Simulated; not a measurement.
Two inputs for Mg₂SiS₄

Cell: a computed structure from the Materials Project (it need not be an observed phase).

Space group Pnma (No. 62); a = 12.7074, b = 7.4328, c = 5.9278 Å.

| site | Wyckoff | site symmetry | x | y | z |
| --- | --- | --- | --- | --- | --- |
| Mg1 | 4a | -1 | 0.0000 | 0.5000 | 0.0000 |
| Mg5 | 4c | .m. | 0.7685 | 0.7500 | 0.4922 |
| Si | 4c | .m. | 0.5894 | 0.7500 | 0.9061 |
| S13 | 4c | .m. | 0.5923 | 0.7500 | 0.2608 |
| S17 | 4c | .m. | 0.4349 | 0.7500 | 0.7616 |
| S21 | 8d | 1 | 0.6661 | 0.5244 | 0.7537 |

One atom of each set is listed.

Reference run. Method: Kohn–Sham DFT, PBE, plane waves and PAW, scalar-relativistic, 420 eV cutoff, Γ-centred 3×4×5 k-points, Fermi–Dirac smearing 0.02 eV.

Q: The input is changed as follows: `kpoints.mp_grid.shift`: not typed → [0.5, 0.5, 0.5]; `accuracy`: not typed → medium. What happens to V_zz (10²¹ V/m²) and η?

A: 

| site | V_zz reference | η reference | V_zz changed | η changed |
| --- | --- | --- | --- | --- |
| Mg1 | -0.52 | 0.97 | -0.52 | 0.97 |
| Mg5 | 0.29 | 0.20 | 0.29 | 0.20 |
| Si | -0.75 | 0.29 | -0.76 | 0.29 |
| S13 | 11.97 | 0.19 | 11.97 | 0.19 |
| S17 | 10.32 | 0.44 | 10.32 | 0.44 |
| S21 | 10.25 | 0.25 | 10.25 | 0.25 |

No V_zz moves by more than 0.01. SCF iterations: 7 and 7.

Of two timed runs behind this (inputs of 28 atoms), the shorter needed 17 s of wall time and the longer 2.3 min, on 1 to 4 threads of Intel Xeon Platinum 8259CL (Skylake/Cascade Lake) or Intel Xeon Platinum 8488C (Sapphire Rapids). The hosts were shared, so the times are rough. The program was a development build.
